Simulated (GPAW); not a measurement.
# C (Fd-3m) in GPAW: a series of runs

One crystal, C, is run at these levels: PBE, RPBE, GLLB-SC; tasks: dielectric tensor.

Program: GPAW 26.7.0. These are calculated values, not measurements. Logs are shortened: lines on timing, memory, paths and dates and some standing lists are left out, and cuts for length are marked. The log counts tension as positive stress, the text compression.

**1. The crystal as given**

The structure is cubic, space group Fd-3m (No. 227). Conventional cell: a = 3.567 Å, b = 3.567 Å, c = 3.567 Å, α = 90.00°, β = 90.00°, γ = 90.00°. C (site symmetry -43m) is surrounded by 4 C at 1.54 Å.

This isn't the form of C at room conditions, which is graphite.

**2. Dielectric tensor, PBE**

run.py reads:

```python
import numpy as np
from ase import Atoms
from ase.dft.bandgap import bandgap
from ase.io import write
from gpaw import GPAW, PW
from gpaw.response.df import DielectricFunction

atoms = Atoms(['C', 'C'],
              cell=[[0.0, 1.78337, 1.78337],
                    [1.78337, 0.0, 1.78337],
                    [1.78337, 1.78337, 0.0]],
              scaled_positions=[[0.75, 0.75, 0.75],
                                [0.5, 0.5, 0.5]],
              pbc=True)

calc = GPAW(mode=PW(650),
            xc='PBE',
            kpts={'size': (10, 10, 10), 'gamma': True},
            occupations={'name': 'fermi-dirac', 'width': 0.001},
            nbands=11,
            convergence={'density': 1e-06},
            maxiter=150,
            txt='gpaw.txt')
atoms.calc = calc
energy = atoms.get_potential_energy()
calc.write('gs.gpw')
write('result.traj', atoms)
print(f'Energy: {energy:.6f} eV')
print('Fermi level:', round(calc.get_fermi_level(), 4), 'eV')
print(f'Gap: {bandgap(calc)[0]:.4f} eV, direct: {bandgap(calc, direct=True)[0]:.4f} eV')

for size in [(32, 32, 32)]:
    name = 'x'.join(str(n) for n in size)
    dense = calc.fixed_density(kpts={'size': size, 'gamma': True},
                               nbands=30, convergence={'bands': 24, 'eigenstates': 1e-7},
                               update_fermi_level=True, txt=f'dense-{name}.txt')
    dense.write(f'{name}.gpw', mode='all')
    df = DielectricFunction(f'{name}.gpw', frequencies=np.array([0.0]), hilbert=False, eta=0.001,
                            ecut=80, nbands=24, intraband=False, txt=f'df-{name}.txt')
    for xc in ['RPA']:
        for direction in ['x', 'y', 'z', [0, 1, 1], [1, 0, 1], [1, 1, 0]]:
            e0, e = df.get_macroscopic_dielectric_constant(xc=xc, direction=direction)
            print(f'{name} {xc} {direction}: {e0:.4f} without, {e:.4f} with local fields')
```

Potentials or basis: GPAW PAW data sets (gpaw-data 1.2.1), pw.

Launch:

```console
$ OMP_NUM_THREADS=1 python run.py
```

gpaw.txt:

```text
__  _  _
 | _ |_)|_||  |
 |__||  | ||/\| - 26.7.0

Input parameters:
  mode=PW(ecut=650.0),
  convergence={'density': 1e-06},
  kpts=MonkhorstPack(size=(10, 10, 10), gamma=True),
  maxiter=150,
  nbands=11,
  occupations=Occupations(name='fermi-dirac', width=0.001),
  xc=XC(name='PBE')

Diagonalizing LCAO Hamiltonian
Converting LCAO to pw mode

          C
       C

Atoms  # Å, Bohr magnetons
|   | symbol |        x |        y |        z |    initial magnetic moments |
|---|--------|----------|----------|----------|-----------------------------|
| 0 |      C | 2.675055 | 2.675055 | 2.675055 | ( 0.0000,  0.0000,  0.0000) |
| 1 |      C | 1.783370 | 1.783370 | 1.783370 | ( 0.0000,  0.0000,  0.0000) |

Unit cell  # Å
| periodic |        x |        y |        z |  lengths |    angles |
|----------|----------|----------|----------|----------|-----------|
|      yes | 0.000000 | 1.783370 | 1.783370 | 2.522066 | 60.000000 |
|      yes | 1.783370 | 0.000000 | 1.783370 | 2.522066 | 60.000000 |
|      yes | 1.783370 | 1.783370 | 0.000000 | 2.522066 | 60.000000 |

Number of symmetries: 24
Symmetry operations  # r_c * U_cc + t_c -> r_c
|    | kind |            matrix            |
|----|------|------------------------------|
|  0 |  E   |  1, 0, 0,  0, 1, 0,  0, 0, 1 |
|  1 |  σ   |  1, 0, 0,  0, 0, 1,  0, 1, 0 |
|  2 |  σ   |  1, 0,-1,  0, 1,-1,  0, 0,-1 |
|  3 |  C3  |  1, 0,-1,  0, 0,-1,  0, 1,-1 |
|  4 |  C3  |  1,-1, 0,  0,-1, 1,  0,-1, 0 |
|  5 |  σ   |  1,-1, 0,  0,-1, 0,  0,-1, 1 |
|  6 |  σ   |  0, 1, 0,  1, 0, 0,  0, 0, 1 |
|  7 |  C3  |  0, 1, 0,  0, 0, 1,  1, 0, 0 |
|  8 |  C2  |  0, 1,-1,  1, 0,-1,  0, 0,-1 |
|  9 |  S4  |  0, 1,-1,  0, 0,-1,  1, 0,-1 |
| 10 |  C3  |  0, 0, 1,  1, 0, 0,  0, 1, 0 |
| 11 |  σ   |  0, 0, 1,  0, 1, 0,  1, 0, 0 |
| 12 |  S4  |  0, 0,-1,  1, 0,-1,  0, 1,-1 |
| 13 |  C3  |  0, 0,-1,  0, 1,-1,  1, 0,-1 |
| 14 |  S4  |  0,-1, 1,  1,-1, 0,  0,-1, 0 |
| 15 |  C2  |  0,-1, 1,  0,-1, 0,  1,-1, 0 |
| 16 |  C3  |  0,-1, 0,  1,-1, 0,  0,-1, 1 |
| 17 |  S4  |  0,-1, 0,  0,-1, 1,  1,-1, 0 |
| 18 |  S4  | -1, 1, 0, -1, 0, 1, -1, 0, 0 |
| 19 |  C3  | -1, 1, 0, -1, 0, 0, -1, 0, 1 |
| 20 |  C3  | -1, 0, 1, -1, 1, 0, -1, 0, 0 |
| 21 |  S4  | -1, 0, 1, -1, 0, 0, -1, 1, 0 |
| 22 |  σ   | -1, 0, 0, -1, 1, 0, -1, 0, 1 |
| 23 |  C2  | -1, 0, 0, -1, 0, 1, -1, 1, 0 |

BZ-sampling:
  Number of BZ points: 1000
  Number of IBZ points: 47

  Monkhorst-Pack size: [10, 10, 10]
  Monkhorst-Pack shift: [0.05, 0.05, 0.05]

K-points  # in reciprocal-cell coordinates
|     |                                coordinates |     weight |
|-----|--------------------------------------------|------------|
|   0 | (  0.00000000,   0.00000000,   0.00000000) | 0.00100000 |
|   1 | (  0.10000000,   0.10000000,   0.00000000) | 0.00600000 |
|   2 | (  0.10000000,   0.10000000,   0.10000000) | 0.00800000 |
|   3 | (  0.20000000,   0.10000000,   0.10000000) | 0.01200000 |
|   4 | (  0.20000000,   0.20000000,   0.00000000) | 0.00600000 |
|   5 | (  0.20000000,   0.20000000,   0.10000000) | 0.02400000 |
|   6 | (  0.20000000,   0.20000000,   0.20000000) | 0.00800000 |
|   7 | (  0.30000000,   0.20000000,   0.10000000) | 0.02400000 |
|   8 | (  0.30000000,   0.20000000,   0.20000000) | 0.02400000 |
|   9 | (  0.30000000,   0.30000000,   0.00000000) | 0.00600000 |
| ... |                                            |            |
|  46 | (  0.50000000,   0.50000000,   0.50000000) | 0.00400000 |

Plane wave coefficients: 444
Cutoff: 650.0 eV

Spin-components: 1 (collinear spins)
Bands:           11
Projectors:      10
Spin-degeneracy: 2
Datatype:        complex128

Parallelization:
  kpt:    1
  domain: 1
  band:   1

Density:
  Valence electrons: 8.0
  Components: 1
  Grid points: [15 15 15]
  Charge: 0.0  # |e|

Potential:
  Grid points: [15 15 15]

species:
  C:
    name:    Carbon
    Z:       6.0
    valence: 4
    core:    2
    charge:  0.0  # [|e|]
    compensation charges:
      type: gauss
      rc: 0.20  # [Å]
      lmax: 2
    cutoffs:
      filter: 1.14  # [Å]
      core: 1.14  # [Å]
    projectors
    | kind |    occ | energy [eV] | rcut [Å] |
    |------|--------|-------------|----------|
    |   2s |  2.000 |     -13.751 |    0.635 |
    |   2p |  2.000 |      -5.284 |    0.635 |
    |    s |        |      13.461 |    0.635 |
    |    p |        |      21.927 |    0.635 |
    |    d |        |       0.000 |    0.635 |

    Using partial waves for C as LCAO basis

Reference energy: -2055.256231  # eV

eigensolver:
  PPCG
  Converge bands: occupied
  niter=2

density mixing:
  MSR1-Mixer
  Pratt-step length: 0.05
  Maximum mixing coefficient: 0.75
  Old densities: 10
  SVD Regularization: 0.005
  Good broyden scale: 1.0
  Trust region scale: 1.0
  Backstep threshold: 4.0
  History deletion threshold: 6.0
  Fourier metric: weight=20.0, sigma=0.015

occupation numbers:
  Fermi-Dirac:
    width: 0.0010  # eV

poisson solver:
  ecut: 5200.0  # eV

xc functional:
  name: PBE with 2 nearest neighbor stencil

convergence criteria:
- Maximum integral of absolute [dens]ity change: 1e-06 electrons / valence electron
- Maximum [total energy] change in last 3 cyles: 0.0005 eV / valence electron
- Maximum integral of absolute [eigenst]ate change: 4e-08 eV^2 / valence electron
maximum number of iterations: 150

SCF iterations
|iter     | |      energy | eigst |  dens |
|---------|-|-------------|-------|-------|
|iter:   1| |  -18.676653 | +0.09 |       |
|iter:   2| |  -18.608108 | -2.75 | -0.80 |
|iter:   3| |  -18.185265 | -1.57 | -0.83 |
|iter:   4| |  -18.181102 | -2.68 | -1.48 |
|iter:   5| |  -18.181666 | -4.67 | -2.22 |
|iter:   6| |  -18.181668c| -6.49 | -3.33 |
|iter:   7| |  -18.181669c| -7.98c| -4.03 |
|iter:   8| |  -18.181669c| -8.52c| -5.28 |
|iter:   9| |  -18.181669c| -9.50c| -5.75 |
|iter:  10| |  -18.181669c|-10.75c| -6.34c|

Converged in 10 steps
Energy contributions relative to reference atoms: (reference = -2055.256231)

Energy contributions:
  Kinetic:          16.627912
  Coulomb:         -15.692633
  Zero:              0.039091
  External:          0.000000
  Xc:              -19.156038
  Entropy:          -0.000000
  Spinorbit:         0.000000
  ----------------------------
  Free energy:     -18.181669
  Extrapolated:    -18.181669

dipole moment: (2.138250, 2.138250, 2.138250)  # |e|*Ang

Fermi level: 13.868
Eigenvalues  # (at kpt = [0.000, 0.000, 0.000])
| band index |      eig [eV] | occ [0-2] |
|------------|---------------|-----------|
|          0 |        -9.413 |     2.000 |
|          1 |        12.065 |     2.000 |
|          2 |        12.065 |     2.000 |
|          3 |        12.065 |     2.000 |
|          4 |        17.664 |     0.000 |
|          5 |        17.664 |     0.000 |
|          6 |        17.664 |     0.000 |
|          7 |        25.405 |     0.000 |
|          8 |        31.375 |     0.000 |
|          9 |        38.717 |     0.000 |
|         10 |        39.121 |     0.000 |

Gap: 4.172 eV
Transition (v -> c):
  (s=0, k=0, n=3, [0.00, 0.00, 0.00]) -> (s=0, k=24, n=4, [0.40, 0.40, 0.00])
Direct/indirect transitions are different
Direct gap: 5.599 eV
Transition at: (s=0, k=0, n=3, [0.00, 0.00, 0.00])
# Writing to gs.gpw (mode='')
```

Run time: 2.2 min. Hardware: 1 thread of Intel Xeon at 2.60GHz (Ice Lake), shared host; peak memory 0.53 GiB.

What came out:

```
Free energy                             : -18.1817 eV
Band gap on the k mesh                  : 4.17 eV, indirect (least direct gap 5.60 eV)
Electronic dielectric tensor (diagonal) : 5.79
```

Electronic dielectric tensor:
```
5.79 0.00 0.00
0.00 5.79 0.00
0.00 0.00 5.79
```

Caveat: the long-wavelength limit can be off by a per cent or two.

**3. Dielectric tensor, RPBE**

Edit run.py of step 2 so:

```diff
@@ -16,3 +16,3 @@
 calc = GPAW(mode=PW(650),
-            xc='PBE',
+            xc='RPBE',
             kpts={'size': (10, 10, 10), 'gamma': True},
```

Potentials or basis: the program's PAW data sets (release 1.2.1) made for this functional, pw.

Launch:

```console
$ OMP_NUM_THREADS=1 python run.py
```

gpaw.txt:

```text
__  _  _
 | _ |_)|_||  |
 |__||  | ||/\| - 26.7.0

Input parameters:
  mode=PW(ecut=650.0),
  convergence={'density': 1e-06},
  kpts=MonkhorstPack(size=(10, 10, 10), gamma=True),
  maxiter=150,
  nbands=11,
  occupations=Occupations(name='fermi-dirac', width=0.001),
  xc=XC(name='RPBE')

Diagonalizing LCAO Hamiltonian
Converting LCAO to pw mode

          C
       C

Atoms  # Å, Bohr magnetons
|   | symbol |        x |        y |        z |    initial magnetic moments |
|---|--------|----------|----------|----------|-----------------------------|
| 0 |      C | 2.675055 | 2.675055 | 2.675055 | ( 0.0000,  0.0000,  0.0000) |
| 1 |      C | 1.783370 | 1.783370 | 1.783370 | ( 0.0000,  0.0000,  0.0000) |

Unit cell  # Å
| periodic |        x |        y |        z |  lengths |    angles |
|----------|----------|----------|----------|----------|-----------|
|      yes | 0.000000 | 1.783370 | 1.783370 | 2.522066 | 60.000000 |
|      yes | 1.783370 | 0.000000 | 1.783370 | 2.522066 | 60.000000 |
|      yes | 1.783370 | 1.783370 | 0.000000 | 2.522066 | 60.000000 |

Number of symmetries: 24
Symmetry operations  # r_c * U_cc + t_c -> r_c
|    | kind |            matrix            |
|----|------|------------------------------|
|  0 |  E   |  1, 0, 0,  0, 1, 0,  0, 0, 1 |
|  1 |  σ   |  1, 0, 0,  0, 0, 1,  0, 1, 0 |
|  2 |  σ   |  1, 0,-1,  0, 1,-1,  0, 0,-1 |
|  3 |  C3  |  1, 0,-1,  0, 0,-1,  0, 1,-1 |
|  4 |  C3  |  1,-1, 0,  0,-1, 1,  0,-1, 0 |
|  5 |  σ   |  1,-1, 0,  0,-1, 0,  0,-1, 1 |
|  6 |  σ   |  0, 1, 0,  1, 0, 0,  0, 0, 1 |
|  7 |  C3  |  0, 1, 0,  0, 0, 1,  1, 0, 0 |
|  8 |  C2  |  0, 1,-1,  1, 0,-1,  0, 0,-1 |
|  9 |  S4  |  0, 1,-1,  0, 0,-1,  1, 0,-1 |
| 10 |  C3  |  0, 0, 1,  1, 0, 0,  0, 1, 0 |
| 11 |  σ   |  0, 0, 1,  0, 1, 0,  1, 0, 0 |
| 12 |  S4  |  0, 0,-1,  1, 0,-1,  0, 1,-1 |
| 13 |  C3  |  0, 0,-1,  0, 1,-1,  1, 0,-1 |
| 14 |  S4  |  0,-1, 1,  1,-1, 0,  0,-1, 0 |
| 15 |  C2  |  0,-1, 1,  0,-1, 0,  1,-1, 0 |
| 16 |  C3  |  0,-1, 0,  1,-1, 0,  0,-1, 1 |
| 17 |  S4  |  0,-1, 0,  0,-1, 1,  1,-1, 0 |
| 18 |  S4  | -1, 1, 0, -1, 0, 1, -1, 0, 0 |
| 19 |  C3  | -1, 1, 0, -1, 0, 0, -1, 0, 1 |
| 20 |  C3  | -1, 0, 1, -1, 1, 0, -1, 0, 0 |
| 21 |  S4  | -1, 0, 1, -1, 0, 0, -1, 1, 0 |
| 22 |  σ   | -1, 0, 0, -1, 1, 0, -1, 0, 1 |
| 23 |  C2  | -1, 0, 0, -1, 0, 1, -1, 1, 0 |

BZ-sampling:
  Number of BZ points: 1000
  Number of IBZ points: 47

  Monkhorst-Pack size: [10, 10, 10]
  Monkhorst-Pack shift: [0.05, 0.05, 0.05]

K-points  # in reciprocal-cell coordinates
|     |                                coordinates |     weight |
|-----|--------------------------------------------|------------|
|   0 | (  0.00000000,   0.00000000,   0.00000000) | 0.00100000 |
|   1 | (  0.10000000,   0.10000000,   0.00000000) | 0.00600000 |
|   2 | (  0.10000000,   0.10000000,   0.10000000) | 0.00800000 |
|   3 | (  0.20000000,   0.10000000,   0.10000000) | 0.01200000 |
|   4 | (  0.20000000,   0.20000000,   0.00000000) | 0.00600000 |
|   5 | (  0.20000000,   0.20000000,   0.10000000) | 0.02400000 |
|   6 | (  0.20000000,   0.20000000,   0.20000000) | 0.00800000 |
|   7 | (  0.30000000,   0.20000000,   0.10000000) | 0.02400000 |
|   8 | (  0.30000000,   0.20000000,   0.20000000) | 0.02400000 |
|   9 | (  0.30000000,   0.30000000,   0.00000000) | 0.00600000 |
| ... |                                            |            |
|  46 | (  0.50000000,   0.50000000,   0.50000000) | 0.00400000 |

Plane wave coefficients: 444
Cutoff: 650.0 eV

Spin-components: 1 (collinear spins)
Bands:           11
Projectors:      10
Spin-degeneracy: 2
Datatype:        complex128

Parallelization:
  kpt:    1
  domain: 1
  band:   1

Density:
  Valence electrons: 8.0
  Components: 1
  Grid points: [15 15 15]
  Charge: 0.0  # |e|

Potential:
  Grid points: [15 15 15]

species:
  C:
    name:    Carbon
    Z:       6.0
    valence: 4
    core:    2
    charge:  0.0  # [|e|]
    compensation charges:
      type: gauss
      rc: 0.20  # [Å]
      lmax: 2
    cutoffs:
      filter: 1.14  # [Å]
      core: 1.14  # [Å]
    projectors
    | kind |    occ | energy [eV] | rcut [Å] |
    |------|--------|-------------|----------|
    |   2s |  2.000 |     -13.815 |    0.635 |
    |   2p |  2.000 |      -5.254 |    0.635 |
    |    s |        |      13.396 |    0.635 |
    |    p |        |      21.957 |    0.635 |
    |    d |        |       0.000 |    0.635 |

    Using partial waves for C as LCAO basis

Reference energy: -2058.701954  # eV

eigensolver:
  PPCG
  Converge bands: occupied
  niter=2

density mixing:
  MSR1-Mixer
  Pratt-step length: 0.05
  Maximum mixing coefficient: 0.75
  Old densities: 10
  SVD Regularization: 0.005
  Good broyden scale: 1.0
  Trust region scale: 1.0
  Backstep threshold: 4.0
  History deletion threshold: 6.0
  Fourier metric: weight=20.0, sigma=0.015

occupation numbers:
  Fermi-Dirac:
    width: 0.0010  # eV

poisson solver:
  ecut: 5200.0  # eV

xc functional:
  name: RPBE with 2 nearest neighbor stencil

convergence criteria:
- Maximum integral of absolute [dens]ity change: 1e-06 electrons / valence electron
- Maximum [total energy] change in last 3 cyles: 0.0005 eV / valence electron
- Maximum integral of absolute [eigenst]ate change: 4e-08 eV^2 / valence electron
maximum number of iterations: 150

SCF iterations
|iter     | |      energy | eigst |  dens |
|---------|-|-------------|-------|-------|
|iter:   1| |  -17.659515 | +0.08 |       |
|iter:   2| |  -17.597328 | -2.77 | -0.81 |
|iter:   3| |  -17.221672 | -1.61 | -0.84 |
|iter:   4| |  -17.220457 | -2.67 | -1.47 |
|iter:   5| |  -17.221184c| -4.58 | -2.22 |
|iter:   6| |  -17.221187c| -6.31 | -3.23 |
|iter:   7| |  -17.221188c| -7.66c| -3.91 |
|iter:   8| |  -17.221188c| -7.71c| -4.99 |
|iter:   9| |  -17.221188c| -8.79c| -5.54 |
|iter:  10| |  -17.221188c|-10.14c| -6.14c|

Converged in 10 steps
Energy contributions relative to reference atoms: (reference = -2058.701954)

Energy contributions:
  Kinetic:          17.102181
  Coulomb:         -16.097671
  Zero:              0.039025
  External:          0.000000
  Xc:              -18.264723
  Entropy:          -0.000000
  Spinorbit:         0.000000
  ----------------------------
  Free energy:     -17.221188
  Extrapolated:    -17.221188

dipole moment: (2.139195, 2.139195, 2.139195)  # |e|*Ang

Fermi level: 13.994
Eigenvalues  # (at kpt = [0.000, 0.000, 0.000])
| band index |      eig [eV] | occ [0-2] |
|------------|---------------|-----------|
|          0 |        -9.366 |     2.000 |
|          1 |        12.189 |     2.000 |
|          2 |        12.189 |     2.000 |
|          3 |        12.189 |     2.000 |
|          4 |        17.795 |     0.000 |
|          5 |        17.795 |     0.000 |
|          6 |        17.795 |     0.000 |
|          7 |        25.476 |     0.000 |
|          8 |        31.617 |     0.000 |
|          9 |        38.754 |     0.000 |
|         10 |        39.400 |     0.000 |

Gap: 4.170 eV
Transition (v -> c):
  (s=0, k=0, n=3, [0.00, 0.00, 0.00]) -> (s=0, k=24, n=4, [0.40, 0.40, 0.00])
Direct/indirect transitions are different
Direct gap: 5.605 eV
Transition at: (s=0, k=0, n=3, [0.00, 0.00, 0.00])
# Writing to gs.gpw (mode='')
```

df-32x32x32.txt:

```text
FrequencyGridDescriptor(from 0.000 to 0.000 eV, 1 points)
FrequencyGridDescriptor(from 0.000 to 0.000 eV, 1 points)

Calculating chi0 body with:
    Ground state adapter containing:
    Number of spins: 1
    Number of kpoints: 32768
    Number of irreducible kpoints: 897
    Number of completely occupied states: 4
    Number of partially occupied states: 4

    Linear response parametrization:
    q_c: [0.0, 0.0, 0.0]
    Number of frequency points: 1
    Planewave cutoff: 80.0
    Number of bands: 24
    Number of planewaves: 15
    Broadening (eta): 0.001

Integrating chi0 body.

Symmetries of q_c:
    Direct symmetries (Uq -> q): 24
    Indirect symmetries (TUq -> q): 24
In total 48 allowed symmetries.

Integral kind: response function

Calculating chi0 optical extensions with:
    Ground state adapter containing:
    Number of spins: 1
    Number of kpoints: 32768
    Number of irreducible kpoints: 897
    Number of completely occupied states: 4
    Number of partially occupied states: 4

    Linear response parametrization:
    Number of frequency points: 1
    Planewave cutoff: 80.0
    Number of bands: 24
    Number of planewaves: 15
    Broadening (eta): 0.001
Integrating chi0 head and wings.

Symmetries of q_c:
    Direct symmetries (Uq -> q): 24
    Indirect symmetries (TUq -> q): 24
In total 48 allowed symmetries.

Integral kind: response function wings

Finished calculating chi0
```

Wall time 2.4 min (1 thread of Intel Xeon at 2.60GHz (Ice Lake), shared host); peak memory 0.53 GiB.

Results:

```
Free energy                             : -17.2212 eV
Band gap on the k mesh                  : 4.17 eV, indirect (least direct gap 5.61 eV)
Electronic dielectric tensor (diagonal) : 5.79
```

Electronic dielectric tensor:
```
5.79 0.00 0.00
0.00 5.79 0.00
0.00 0.00 5.79
```

Caveat: the long-wavelength limit can be off by a per cent or two. A k mesh can miss the band edges.

(Continued in part 2 of 2.)
